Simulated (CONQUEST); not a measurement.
Cu2O (Cuprite):

```
Cu O
1.0
     4.26000    0.00000    0.00000
     0.00000    4.26000    0.00000
     0.00000    0.00000    4.26000
Cu O
4 2
Cartesian
  3.1569 1.0158 1.0686
  1.0081 3.1773 1.0654
  3.2195 3.2143 3.2189
  1.0591 1.0856 3.1725
  2.1498 2.1641 2.1438
  4.2586 0.0107 0.0054
```

The cell isn't the ideal one: atoms moved at random, drawn with an rms of 0.05 Å.

Base run:

```yaml
Program: CONQUEST 1.3
Functional: PBE
Potentials_or_basis: PseudoDojo NC PBE, SZ, grid cutoff 150 Ha
k_mesh: 5 × 5 × 5
Occupations: fermi-dirac, width 0.05 eV
Spin: no spin polarisation
```

Its results: band gap on the k mesh 1.03 eV, direct; pressure 10.9 GPa; largest force 0.836 eV/Å.

Question: The run is repeated on the same cell with these changes: potentials or basis from PseudoDojo NC PBE, SZ, grid cutoff 150 Ha to PseudoDojo NC PBE, DZP, grid cutoff 200 Ha. What comes out?

Answer: Band gap on the k mesh 0.52 eV, direct; pressure 5.4 GPa; largest force 0.609 eV/Å.

Caveats: an odd mesh through Γ misses points on the zone boundary, where band edges often lie; the basis of atomic orbitals isn't converged, which shifts pressures, moduli and gaps; the atomic basis is small (some runs).

Of two timed runs behind this (PBE single point), the shorter took 30 s of wall time and the longer 2.6 min, on one thread of Intel Xeon Platinum 8375C (Ice Lake) or Intel Xeon Platinum 8488C (Sapphire Rapids). Launch command: `Conquest`. The hosts were shared with other jobs, which can slow a run.
